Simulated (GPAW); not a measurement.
**TePt in GPAW: the effect of target pressure**

TePt:

```
Pt Te
1.0
     4.26288    0.00000    0.00000
    -2.13144    3.69176    0.00000
     0.00000    0.00000    5.66177
Pt Te
2 2
Direct
  0.00000 0.00000 0.00000
  0.00000 0.00000 0.50000
  0.33333 0.66667 0.25000
  0.66667 0.33333 0.75000
```

Measurements of this composition are mostly on another form, of space group No. 166.

Alike in all runs:

- Program: GPAW 26.7.0
- Task: relaxation of cell and atoms
- Functional: PBEsol
- Potentials or basis: PAW data sets generated in the run's folder for this functional
- Cutoff: 600 eV
- Basis: pw
- k mesh: 5 × 5 × 3
- Occupations: fermi-dirac, width 0.05 eV
- Spin: no spin polarisation

Each run relaxes the cell or the atoms first.

```csv
target pressure,target pressure,relaxed volume (Å³/atom)
0 GPa,-,?
2 GPa,2 GPa,20.98
5 GPa,5 GPa,20.56
10 GPa,10 GPa,19.98
20 GPa,20 GPa,19.04
30 GPa,30 GPa,18.30
```

Q: What does the run with target pressure 0 GPa give?

A: Relaxed volume 21.27 Å³/atom.

Worked out: In Murnaghan's law V^(-B') rises as a straight line in P. The other rows fit best with B' = 4.7, V0 = 21.27 Å³/atom and B0 = 137 GPa, which gives 21.27 Å³/atom at 0 GPa, against the run's 21.27.

Caveats: all runs use coarse meshes; the real-space grid changes only in steps as the cell moves; the volume moved by over 15 % at a fixed basis, so the end points are rough (some runs).

Time and hardware: 6 timed runs behind this (PBEsol cell relaxation; inputs of 4 atoms) took 56 s to 1.9 min of wall time each (median 1.7 min), on one thread of Intel Xeon 6975P-C (Granite Rapids). The hosts were shared with other jobs.
